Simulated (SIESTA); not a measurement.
SnS:

```xyz
8
Lattice="11.2000 0.0000 0.0000 0.0000 3.9870 0.0000 0.0000 0.0000 4.3340" Properties=species:S:1:pos:R:3 pbc="T T T"
Sn    9.8627    2.9903    3.8148
Sn    6.9373    0.9968    1.6478
Sn    4.2627    2.9903    2.6862
Sn    1.3373    0.9968    0.5192
S     1.6710    2.9903    2.2567
S     3.9290    0.9968    0.0897
S     7.2710    2.9903    4.2443
S     9.5290    0.9968    2.0773
```

Base run:

* Program: SIESTA 5.4.2
* Functional: LDA
* Potentials or basis: PseudoDojo 0.4 standard (LDA files)
* Basis: DZP (energy shift 0.003 Ry; two zetas on semicore shells)
* Grid cutoff: 500 Ry
* Energy shift: 0.003 Ry
* k mesh: 3 × 7 × 6
* Occupations: fermi-dirac, width 0.05 eV
* Spin: no spin polarisation

Its results: band gap on the k mesh 0.92 eV, indirect (least direct gap 0.96 eV); pressure -1.2 GPa; largest force 0.221 eV/Å.

The run is repeated on the same cell with these changes: functional from LDA to BLYP; potentials or basis from PseudoDojo 0.4 standard (LDA files) to PseudoDojo 0.4 standard (PBE files). What comes out?

Band gap on the k mesh 1.07 eV, indirect (least direct gap 1.19 eV); pressure 8.0 GPa; largest force 0.487 eV/Å.

Caveats: spin-orbit coupling is left out, which moves the levels of the heavy elements; the mesh misses the band edges, which the band path finds closer together; the basis of atomic orbitals isn't converged, which shifts pressures, moduli and gaps; the potentials were made for another functional, which shifts forces and pressure (some runs).

Wall-clock times with 8 atoms in the input: LDA band structure, 2.3 min; BLYP band structure, 2.4 min. They ran on one thread of AMD EPYC 7R43 (Zen 3). This isn't a like-for-like benchmark. The hosts were shared with other jobs.
